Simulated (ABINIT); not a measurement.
# TlBr (Pm-3m) in ABINIT: single point with PBE

Aim: the single point of TlBr with PBE.

Program: ABINIT 10.8.3 (patched build). These are calculated values, not measurements. Logs are shortened: lines on timing, memory, paths and dates and some standing lists are left out, and cuts for length are marked. The log counts tension as positive stress, the text compression.

### Step 1. Starting point

The structure is cubic, space group Pm-3m (No. 221). Conventional cell: a = 3.980 Å, b = 3.980 Å, c = 3.980 Å, α = 90.00°, β = 90.00°, γ = 90.00°. Tl (site symmetry m-3m) has 8 Br at 3.45 Å as nearest neighbours. Around Br (site symmetry m-3m) lie 8 Tl at 3.45 Å.

### Step 2. Single point, PBE

run.abi reads:

```
# Pseudopotentials
pp_dirpath "./"
pseudos "Tl.upf, Br.upf"

# Structure
acell 3*1.0 Angstrom
rprim
     3.9800000000     0.0000000000     0.0000000000
     0.0000000000     3.9800000000     0.0000000000
     0.0000000000     0.0000000000     3.9800000000
ntypat 2
znucl 81 35
natom 2
typat 1 2
xred
     0.0000000000     0.0000000000     0.0000000000
     0.5000000000     0.5000000000     0.5000000000

# Plane-wave basis
ecut 707.496042 eV

# k points
kptopt 1
ngkpt 5 5 5
nshiftk 1
shiftk 0.0 0.0 0.0

# Exchange and correlation
ixc 11

# Bands and occupations
nband 14
occopt 3
tsmear 0.05 eV

# SCF cycle
nstep 100
tolvrs 1.0e-10

# Output
iomode 3
prtwf 0
prtden 0
prteig 0
prtebands 0
```

Potentials or basis: PseudoDojo NC SR PBE v0.4.1 standard.

On the command line:

```
mpirun --bind-to none -np 4 abinit run.abi > log 2>&1
```

run.abo:

```text
.Version 10.8.3 of ABINIT
 Symmetries : space group Pm -3 m (#221); Bravais cP (primitive cubic)
================================================================================
 Values of the parameters that define the memory need of the present run
     intxc =       0    ionmov =       0      iscf =       7    lmnmax =       6
     lnmax =       6     mgfft =      36  mpssoang =       3    mqgrid =    3001
     natom =       2  nloc_mem =       1    nspden =       1   nspinor =       1
    nsppol =       1      nsym =      48    n1xccc =    2501    ntypat =       2
    occopt =       3   xclevel =       2
       mpw =        2706          nfft =       46656          nkpt =          10
================================================================================
================================================================================

--------------------------------------------------------------------------------
------------- Echo of variables that govern the present computation ------------
--------------------------------------------------------------------------------
 -outvars: echo values of preprocessed input variables --------
            acell      1.8897261259E+00  1.8897261259E+00  1.8897261259E+00 Bohr
              amu      2.04383300E+02  7.99040000E+01
             ecut      2.60000000E+01 Hartree
              ixc          11
         kptrlatt        5    0    0      0    5    0      0    0    5
          kptrlen      3.76055499E+01
            natom           2
            nband          14
            ngfft          36      36      36
             nkpt          10
            nstep         100
             nsym          48
           ntypat           2
           occopt           3
           prtden           0
        prtebands           0
           prteig           0
            prtwf           0
            rprim      3.9800000000E+00  0.0000000000E+00  0.0000000000E+00
                       0.0000000000E+00  3.9800000000E+00  0.0000000000E+00
                       0.0000000000E+00  0.0000000000E+00  3.9800000000E+00
          spgroup         221
           tolvrs      1.00000000E-10
           tsmear      1.83746611E-03 Hartree
            typat      1  2
           xangst      0.0000000000E+00  0.0000000000E+00  0.0000000000E+00
                       1.9900000000E+00  1.9900000000E+00  1.9900000000E+00
            xcart      0.0000000000E+00  0.0000000000E+00  0.0000000000E+00
                       3.7605549906E+00  3.7605549906E+00  3.7605549906E+00
             xred      0.0000000000E+00  0.0000000000E+00  0.0000000000E+00
                       5.0000000000E-01  5.0000000000E-01  5.0000000000E-01
            znucl       81.00000   35.00000

================================================================================

 chkinp: Checking input parameters for consistency.

================================================================================
== DATASET  1 ==================================================================

--- !DatasetInfo
iteration_state: {dtset: 1, }
dimensions: {natom: 2, nkpt: 10, mband: 14, nsppol: 1, nspinor: 1, nspden: 1, mpw: 2706, }
cutoff_energies: {ecut:  26.0, pawecutdg:  -1.0, }
electrons: {nelect:   2.00000000E+01, charge:   0.00000000E+00, occopt:   3.00000000E+00, tsmear:   1.83746611E-03, }
meta: {optdriver: 0, ionmov: 0, optcell: 0, iscf: 7, paral_kgb: 0, }
...

 Exchange-correlation functional for the present dataset will be:
  GGA: Perdew-Burke-Ernzerhof functional - ixc=11
  J.P.Perdew, K.Burke, M.Ernzerhof, PRL 77, 3865 (1996)

 Real(R)+Recip(G) space primitive vectors, cartesian coordinates (Bohr,Bohr^-1):
 R(1)=  7.5211100  0.0000000  0.0000000  G(1)=  0.1329591  0.0000000  0.0000000
 R(2)=  0.0000000  7.5211100  0.0000000  G(2)=  0.0000000  0.1329591  0.0000000
 R(3)=  0.0000000  0.0000000  7.5211100  G(3)=  0.0000000  0.0000000  0.1329591
 Unit cell volume ucvol=  4.2544735E+02 bohr^3
 Angles (23,13,12)=  9.00000000E+01  9.00000000E+01  9.00000000E+01 degrees

 getcut: wavevector=  0.0000  0.0000  0.0000  ngfft=  36  36  36
         ecut(hartree)=     26.000   => boxcut(ratio)=   2.08530

--- Pseudopotential description ------------------------------------------------
- pspini: atom type   1  psp file is ./Tl.upf
12 -101130 2 -1 2032                          pspcod,pspxc,lmax,lloc,mmax
     nproj     2     2     2

- pspini: atom type   2  psp file is ./Br.upf
12 -101130 2 -1 1098                          pspcod,pspxc,lmax,lloc,mmax
     nproj     2     2     2

   9.80823177E+02                                ecore*ucvol(ha*bohr**3)
--------------------------------------------------------------------------------

================================================================================

--- !BeginCycle
iteration_state: {dtset: 1, }
solver: {iscf: 7, nstep: 100, nline: 4, wfoptalg: 0, }
tolerances: {tolvrs: 1.00E-10, }
...

     iter   Etot(hartree)      deltaE(h)  residm     vres2
 ETOT  1  -76.386734025734    -7.639E+01 2.300E-01 7.613E+01
 ETOT  2  -76.599087685121    -2.124E-01 1.434E-02 6.701E+00
 ETOT  3  -76.601243276623    -2.156E-03 3.950E-04 2.439E-01
 ETOT  4  -76.601262380302    -1.910E-05 3.577E-04 2.199E-02
 ETOT  5  -76.601264617537    -2.237E-06 1.497E-05 5.692E-04
 ETOT  6  -76.601264805801    -1.883E-07 1.837E-05 5.837E-05
 ETOT  7  -76.601264815434    -9.632E-09 8.429E-07 3.707E-07
 ETOT  8  -76.601264815487    -5.339E-11 1.096E-06 1.298E-08
 ETOT  9  -76.601264815491    -4.491E-12 4.731E-08 3.290E-10
 ETOT 10  -76.601264815492    -6.395E-13 7.278E-08 2.282E-12

 At SCF step   10       vres2   =  2.28E-12 < tolvrs=  1.00E-10 =>converged.

 Cartesian components of stress tensor (hartree/bohr^3)
  sigma(1 1)= -3.39687548E-05  sigma(3 2)=  0.00000000E+00
  sigma(2 2)= -3.39687548E-05  sigma(3 1)=  0.00000000E+00
  sigma(3 3)= -3.39687548E-05  sigma(2 1)=  0.00000000E+00

--- !ResultsGS
iteration_state: {dtset: 1, }
comment   : Summary of ground state results
lattice_vectors:
- [  7.5211100,   0.0000000,   0.0000000, ]
- [  0.0000000,   7.5211100,   0.0000000, ]
- [  0.0000000,   0.0000000,   7.5211100, ]
lattice_lengths: [   7.52111,    7.52111,    7.52111, ]
lattice_angles: [ 90.000,  90.000,  90.000, ] # degrees, (23, 13, 12)
lattice_volume:   4.2544735E+02
convergence: {deltae: -6.395E-13, res2:  2.282E-12, residm:  7.278E-08, diffor: null, }
etotal    :  -7.66012648E+01
entropy   :   0.00000000E+00
fermie    :   1.19634365E-01
cartesian_stress_tensor: # hartree/bohr^3
- [ -3.39687548E-05,   0.00000000E+00,   0.00000000E+00, ]
- [  0.00000000E+00,  -3.39687548E-05,   0.00000000E+00, ]
- [  0.00000000E+00,   0.00000000E+00,  -3.39687548E-05, ]
pressure_GPa:   9.9940E-01
xred      :
- [  0.0000E+00,   0.0000E+00,   0.0000E+00, Tl]
- [  5.0000E-01,   5.0000E-01,   5.0000E-01, Br]
cartesian_forces: # hartree/bohr
- [ -0.00000000E+00,  -0.00000000E+00,  -0.00000000E+00, ]
- [ -0.00000000E+00,  -0.00000000E+00,  -0.00000000E+00, ]
force_length_stats: {min:   0.00000000E+00, max:   0.00000000E+00, mean:   0.00000000E+00, }
...

 Integrated electronic density in atomic spheres:
 ------------------------------------------------
 Atom  Sphere_radius  Integrated_density
    1        2.00000          9.44850580
    2        2.00000          4.24953985
================================================================================

 ----iterations are completed or convergence reached----

 Mean square residual over all n,k,spin=   64.623E-11; max=  72.785E-09
 reduced coordinates (array xred) for    2 atoms
       0.000000000000      0.000000000000      0.000000000000
       0.500000000000      0.500000000000      0.500000000000
 rms dE/dt=  0.0000E+00; max dE/dt=  0.0000E+00; dE/dt below (all hartree)
    1       0.000000000000      0.000000000000      0.000000000000
    2       0.000000000000      0.000000000000      0.000000000000

 cartesian coordinates (angstrom) at end:
    1      0.00000000000000     0.00000000000000     0.00000000000000
    2      1.99000000000000     1.99000000000000     1.99000000000000

 cartesian forces (hartree/bohr) at end:
    1     -0.00000000000000    -0.00000000000000    -0.00000000000000
    2     -0.00000000000000    -0.00000000000000    -0.00000000000000
 frms,max,avg= 0.0000000E+00 0.0000000E+00   0.000E+00  0.000E+00  0.000E+00 h/b

 cartesian forces (eV/Angstrom) at end:
    1     -0.00000000000000    -0.00000000000000    -0.00000000000000
    2     -0.00000000000000    -0.00000000000000    -0.00000000000000
 frms,max,avg= 0.0000000E+00 0.0000000E+00   0.000E+00  0.000E+00  0.000E+00 e/A
 length scales=  1.889726125908  1.889726125908  1.889726125908 bohr
              =  1.000000000000  1.000000000000  1.000000000000 angstroms
 Fermi (or HOMO) energy (hartree) =   0.11963   Average Vxc (hartree)=  -0.33854
 Eigenvalues (hartree) for nkpt=  10  k points:
 kpt#   1, nband= 14, wtk=  0.00800, kpt=  0.0000  0.0000  0.0000 (reduced coord)
  -0.42422   -0.29065   -0.29065   -0.28415   -0.28415   -0.28415   -0.09038    0.03278
   0.03278    0.03278    0.33847    0.33847    0.34605    0.34605
      occupation numbers for kpt#   1
   2.00000    2.00000    2.00000    2.00000    2.00000    2.00000    2.00000    2.00000
   2.00000    2.00000    0.00000    0.00000    0.00000    0.00000
 prteigrs : prtvol=0 or 1, do not print more k-points.

--- !EnergyTerms
iteration_state     : {dtset: 1, }
comment             : Components of total free energy in Hartree
kinetic             :  3.58160785670668E+01
hartree             :  1.40293040741037E+01
xc                  : -2.43622639680206E+01
Ewald energy        : -5.08224982078209E+01
psp_core            :  2.30539263464795E+00
local_psp           : -4.51289526840803E+01
non_local_psp       : -8.43832523138849E+00
internal            : -7.66012648154920E+01
'-kT*entropy'       : -5.23211524190251E-14
total_energy        : -7.66012648154920E+01
total_energy_eV     : -2.08442660382503E+03
band_energy         : -3.69890128074324E+00
...

 Cartesian components of stress tensor (hartree/bohr^3)
  sigma(1 1)= -3.39687548E-05  sigma(3 2)=  0.00000000E+00
  sigma(2 2)= -3.39687548E-05  sigma(3 1)=  0.00000000E+00
  sigma(3 3)= -3.39687548E-05  sigma(2 1)=  0.00000000E+00

-Cartesian components of stress tensor (GPa)         [Pressure=  9.9940E-01 GPa]
- sigma(1 1)= -9.99395272E-01  sigma(3 2)=  0.00000000E+00
- sigma(2 2)= -9.99395272E-01  sigma(3 1)=  0.00000000E+00
- sigma(3 3)= -9.99395272E-01  sigma(2 1)=  0.00000000E+00

== END DATASET(S) ==============================================================
================================================================================

 -outvars: echo values of variables after computation  --------
            acell      1.8897261259E+00  1.8897261259E+00  1.8897261259E+00 Bohr
           etotal     -7.6601264815E+01
            fcart     -0.0000000000E+00 -0.0000000000E+00 -0.0000000000E+00
                      -0.0000000000E+00 -0.0000000000E+00 -0.0000000000E+00
            rprim      3.9800000000E+00  0.0000000000E+00  0.0000000000E+00
                       0.0000000000E+00  3.9800000000E+00  0.0000000000E+00
                       0.0000000000E+00  0.0000000000E+00  3.9800000000E+00
           strten     -3.3968754848E-05 -3.3968754848E-05 -3.3968754848E-05
                       0.0000000000E+00  0.0000000000E+00  0.0000000000E+00
           xangst      0.0000000000E+00  0.0000000000E+00  0.0000000000E+00
                       1.9900000000E+00  1.9900000000E+00  1.9900000000E+00
             xred      0.0000000000E+00  0.0000000000E+00  0.0000000000E+00
                       5.0000000000E-01  5.0000000000E-01  5.0000000000E-01
 Calculation completed.
```

It took 4.3 s on 4 MPI ranks of Intel Xeon Platinum 8488C (Sapphire Rapids), shared host; peak memory 0.24 GiB.

What came out:

```
Free energy                                           : -2084.4266 eV
Pressure                                              : 1.0 GPa
Band gap on the k mesh                                : 2.62 eV, indirect (least direct gap 2.65 eV)
Valence electrons inside the program's atomic spheres : Tl 9.45; Br 4.25
```

Caveat: spin-orbit coupling is left out, which as a rule narrows the gap of such compounds by several tenths of an eV; an odd mesh through Γ misses points on the zone boundary, where band edges often lie.
